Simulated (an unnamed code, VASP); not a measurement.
# Two plane-wave programs on HgSe

```
CELL_PARAMETERS angstrom
0.00000 3.03900 3.03900
3.03900 0.00000 3.03900
3.03900 3.03900 0.00000
ATOMIC_POSITIONS crystal
Hg 0.00000 0.00000 0.00000
Se 0.75000 0.75000 0.75000
```

Alike in both runs: task single point; functional PBE; k mesh 8 × 8 × 8; occupations gaussian, width 0.012 eV; no spin polarisation.

|  | VASP | unnamed code |
| --- | --- | --- |
| version | VASP 6.6.1 | unnamed code |
| potentials or method | VASP PAW PBE potentials, release 64 (Hg, Se) | unnamed-code PAW |
| plane-wave cutoff (eV) | 520 | 420 |
| valence electrons in the cell | 18 | 36 |

The unnamed code gave:

| Property | Result |
| --- | --- |
| gap on the k mesh at the Fermi level (eV) | none |
| pressure (GPa) | 4.7 |

Problem. Which values does VASP return?

Solution. gap on the k mesh at the Fermi level (eV): none; pressure (GPa): 5.0.

A gap of «none» marks a metal or a gap that the smearing closes. With one functional, cell and mesh, what is left measures potentials, basis and numerics. The two sets of potentials don't hold the same shells in valence.

The runs have no spin-orbit coupling, so splittings on Hg are missing.

Cost of the runs:

- unnamed code: 2.9 s of wall time on 2 threads of an Intel Xeon at 2.5 GHz (Skylake/Cascade Lake), started by `dft run input.yaml --threads 2 --pin off --max-ram 5632MiB --backend cpu --events-out ev --progress --plain --runs-dir out`.

Each time is that of a single run on a host shared with other jobs, which can slow it. A run may also have computed things that aren't shown. The unnamed code was a development build. These times show the scale of the cost.
